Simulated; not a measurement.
Structure: a 6-atom cell of CaC2 (C2/m) from a materials database, at its r2SCAN minimum. It is monoclinic, C2/m (No. 12); conventional cell a = 7.167 Å, b = 3.825 Å, c = 7.397 Å, β = 107.0°, 16.16 Å³ an atom. Ca is surrounded by 9 C at 2.56–2.92 Å; C is surrounded by 1 C at 1.25 Å and 4 Ca at 2.60–2.78 Å; C is surrounded by 1 C at 1.25 Å and 5 Ca at 2.56–2.92 Å.

```cif
data_structure
_symmetry_space_group_name_H-M 'C2/m'
_symmetry_Int_Tables_number 12
_cell_length_a 7.1668
_cell_length_b 3.8253
_cell_length_c 7.3968
_cell_angle_alpha 90.000
_cell_angle_beta 107.038
_cell_angle_gamma 90.000
_cell_volume 193.88
loop_
_atom_site_label
_atom_site_type_symbol
_atom_site_symmetry_multiplicity
_atom_site_Wyckoff_symbol
_atom_site_fract_x
_atom_site_fract_y
_atom_site_fract_z
_atom_site_occupancy
Ca1 Ca 4 i 0.79691 0.00000 0.75341 1
C1 C 4 i 0.57926 0.50000 0.56412 1
C2 C 4 i 0.95191 0.50000 0.05818 1
```

The questions ask for values computed with a PAW code on this geometry. No spin polarisation and no zero-point or thermal motion.

Task: Is there a gap with PBE, and of what kind?

Result: PBE gives an indirect gap of 2.26 eV, from k = (3/8, 3/8, -1/4) to L₂; the least direct gap is 2.75 eV at L₂.

Task: Estimate the gap with r2SCAN on 8×8×4.

Result: The r2SCAN gap is indirect, 2.62 eV (k = (3/8, 3/8, -1/4) to L₂), below the direct gap of 3.11 eV at L₂. The gap differs by +0.36 eV from PBE's.

Task: What does r2SCANh give for the gap (4×4×2 mesh)?

Result: r2SCANh gives an indirect gap of 3.39 eV, from k = (0.365, 3/8, -1/4) to L₂; the least direct gap is 3.91 eV at L₂. The gap differs by +1.13 eV from PBE's.

Task: Estimate the gap with DDH-PBE0 on 4×4×2.

Result: With DDH-PBE0 the valence top lies at Γ and the conduction bottom at L₂, 4.38 eV higher; the smallest vertical gap, at L₂, is 4.97 eV. The share of exact exchange is 0.258. The gap differs by +2.12 eV from PBE's.

Task: Estimate the gap with PBE0 on 4×4×2.

Result: PBE0 gives an indirect gap of 4.32 eV, from Γ to L₂; the least direct gap is 4.90 eV at L₂. The gap differs by +2.07 eV from PBE's.

Task: Order these levels by the gap that they give, smallest first.
A. r2SCANh
B. HSE06
C. PBE
D. PBE0
E. r2SCAN
F. DDH-PBE0
G. LDA

Result: G (2.10 eV), C (2.26 eV), E (2.62 eV), A (3.39 eV), B (3.59 eV), D (4.32 eV), F (4.38 eV).

Task: What are ε∞ and the Born charges with r2SCAN?

Result: The clamped-ion dielectric constant comes out as a tensor with principal values 3.34, 3.79, 3.87. Born charges, averaged over directions: Ca +2.28, C -1.15 to -1.13 e.

Task: What do these levels agree on?

Result: r2SCAN covers 27 % of the step from PBE to HSE06, while HSE06 needs about 7 times r2SCAN's rough cost (on a coarser mesh). Among these functionals the gap stays indirect.

Where an edge lies off the special points, it is a point of the mesh or the k point where a search put PBE's edge or least direct gap, reused for the other functionals, whose own edges may lie a little apart.

Coordinates of k points refer to the reciprocal vectors of the primitive cell of the runs.

Time and hardware: 11 timed runs behind this (inputs of 6 atoms) took 4.8 s to 2.5 min of wall time each (median 55 s), on 4 threads of Intel Xeon Platinum 8259CL (Skylake/Cascade Lake). For example: LDA single point, 4.8 s; PBE band structure, 6.8 s; PBE relaxation, 19 s; r2SCAN relaxation, 41 s; HSE06 single point, 66 s; r2SCANh single point, 82 s. Launch command: `dft run input.yaml --threads 4 --pin off --max-ram 5529MiB --backend cpu --events-out ev --progress --plain --runs-dir out`. Each time covers all that its run computed. The hosts were shared with other jobs. The program was a development build.
